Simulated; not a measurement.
The system is CrBr2.

```xyz
3
Lattice="3.7447 -1.8311 0.0000 3.7447 1.8311 0.0000 -0.7268 0.0000 6.4659" Properties=species:S:1:pos:R:3 pbc="T T T"
Br    2.0956    0.0000    4.9579
Br    4.6669    0.0000    1.5080
Cr    0.0000    0.0000    0.0000
```

The cell is a database's computed one.

Base run:

```yaml
Program: an electronic-structure code
Functional: PBEsol
Potentials_or_basis: built-in PAW
Cutoff: "420 eV (not typed: the program's choice for these potentials)"
k_mesh: 8 × 8 × 4
Occupations: fermi-dirac, width 0.05 eV
Spin: collinear spin, ferromagnetic start
Starting_moments: "[0.0, 0.0, 3.0] μB"
Hubbard_terms: Cr d U = 5 eV
```

Its results: band gap on the k mesh 1.89 eV, indirect (least direct gap 2.11 eV); pressure -0.2 GPa; net moment 4.00 μB per cell; site moments Br -0.07; Cr +3.62 μB; largest force 0.089 eV/Å.

Question: The run is repeated on the same cell with these changes: hubbard terms from Cr d U = 5 eV to Cr d U = 1 eV. What comes out?

Answer: Band gap on the k mesh 0.81 eV, indirect (least direct gap 1.03 eV); pressure -1.9 GPa; net moment 4.00 μB per cell; site moments Br -0.03; Cr +3.53 μB; largest force 0.309 eV/Å.

Caveats: the magnetic or orbital state may not be the lowest; this functional lacks dispersion, which binds the layers, so the pressure and a relaxed spacing across them are unreliable; the PAW data sets come from PBE, with cores solved anew for the run's functional, which leaves a small shift of forces and pressure; the density of states is complete only up to the lowest level of the last band computed.

A k mesh can miss the band edges.

Timing: of two timed runs behind this (inputs of 3 atoms), the shorter needed 19 s of wall time and the longer 33 s, on 2 threads of Intel Xeon Platinum 8488C (Sapphire Rapids). Launch command: `dft run input.yaml --threads 2 --pin off --max-ram 5632MiB --backend cpu --events-out ev --progress --plain --runs-dir out`. The hosts were shared, and the program was a development build.
